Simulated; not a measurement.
This was printed by a script on the program's Python interface, for a comparison of norm-conserving and PAW potentials of CsTiS2, space group R3m. What did the script look like? Use (first run): PBE, PAW, the default cutoff (420 eV here), 8×8×8 k-points, Fermi-Dirac smearing of 0.05 eV.

```
CELL_PARAMETERS angstrom
1.86508 1.07680 7.96478
-1.86508 1.07680 7.96478
0.00000 -2.15360 7.96478
ATOMIC_POSITIONS crystal
Cs 0.16684 0.16684 0.16684
Ti 0.99752 0.99752 0.99752
S 0.38746 0.38746 0.38746
S 0.60818 0.60818 0.60818
```

```console
$ python cstis2.py
DeckWarning: basis.ecutwfc = 420 eV, auto-derived from the records' recommended cutoffs: set by Cs (normal level)
PAW levels at the first k-point near E_F: [-3.651 -3.651 -1.745 -1.571 -1.571 -0.037 -0.037  0.244  1.508  2.313]
DeckWarning: basis.ecutwfc = 1155 eV, auto-derived from the records' recommended cutoffs: set by Ti (normal level)
norm-conserving levels at the first k-point near E_F: [-3.653 -3.653 -1.748 -1.576 -1.576 -0.036 -0.036  0.243  1.506  2.314]
      treatment  electrons in bands   P GPa  max force component eV/A  gap by band count eV
            PAW                33.0 -0.9137                    0.0679                   0.0
norm-conserving                33.0 -0.9463                    0.0655                   0.0
```
(Warnings from the package without file and line.)

The script that was run (others could print the same):

The script, `cstis2.py`:
```python
# -*- coding: utf-8 -*-
"""Two kinds of potentials on CsTiS2."""

from dataclasses import dataclass

import dft as az
import numpy as np
import pandas as pd


@dataclass
class Options:
    functional: str = "PBE"
    occupations: str = "fermi_dirac"
    mesh: tuple[int, ...] = (8, 8, 8)


settings = Options()


def count_gap(report):
    # lowest empty less highest filled band, counting bands; zero where they overlap
    return max(report.get("gap_by_band_count_ev") or 0.0, 0.0)

lattice = az.Lattice.of(
    (1.86508, 1.0768, 7.96478),
    (-1.86508, 1.0768, 7.96478),
    (0.0, -2.1536, 7.96478),
)
sites = [
    ("Cs", (0.16684, 0.16684, 0.16684)),
    ("Ti", (0.99752, 0.99752, 0.99752)),
    ("S", (0.38746, 0.38746, 0.38746)),
    ("S", (0.60818, 0.60818, 0.60818)),
]
cell = az.Crystal(lattice=lattice)
for symbol, position in sites:
    cell = cell.atom(symbol, position)

calculation = (
    cell.calculation()
    .functional(settings.functional)
    .occupations(settings.occupations, width=50 * az.meV)
    .kpoints(*settings.mesh)
    .stress()
    .forces()
    .band_table()
)
variants = {
    "PAW": calculation.pseudopotentials("paw"),
    "norm-conserving": calculation.pseudopotentials("nc"),
}
# totals differ by the cores that each treatment holds, so compare what does not depend on them
rows = []
for label, variant in variants.items():
    report = variant.run(threads=1, pin="off").report
    levels = np.array(report["eigenvalues_ev"][0]) - report["fermi_energy_ev"]
    print(label, "levels at the first k-point near E_F:", np.round(levels[np.abs(levels) < 5], 3))
    rows.append((label, report["n_electrons"], np.trace(report["stress_gpa"]) / 3, float(np.abs(report["forces_ev_ang"]).max()), count_gap(report)))
print(pd.DataFrame(rows, columns=["treatment", "electrons in bands", "P GPa", "max force component eV/A", "gap by band count eV"]).round(4).to_string(index=False))
```

PAW gives -0.914 GPa and norm-conserving -0.946 GPa, 0.033 GPa apart. They took 13.6 and 81.8 s of processor time.

Caveats:
- The run is spin-unpolarised.
- The computed bands are complete only to about 1.9 eV above the Fermi level.
- For a metal this k-point mesh is coarse: on a finer one energies can move by several to tens of meV an atom and pressures by half a GPa or more, differences at one mesh by less.
- A gap by band count of zero or less means overlapping bands, a metal, and at an odd count of electrons it is no gap at all.
- This cell is a computed structure, which may not be the phase found in nature.
- Gaps and levels are Kohn-Sham values on a finite set of k-points, without spin-orbit coupling.
- Stress is positive in compression.
- Finished in 96 s on 1 thread of Arm Neoverse V1, with other jobs on the host, peak memory 0.79 GiB.
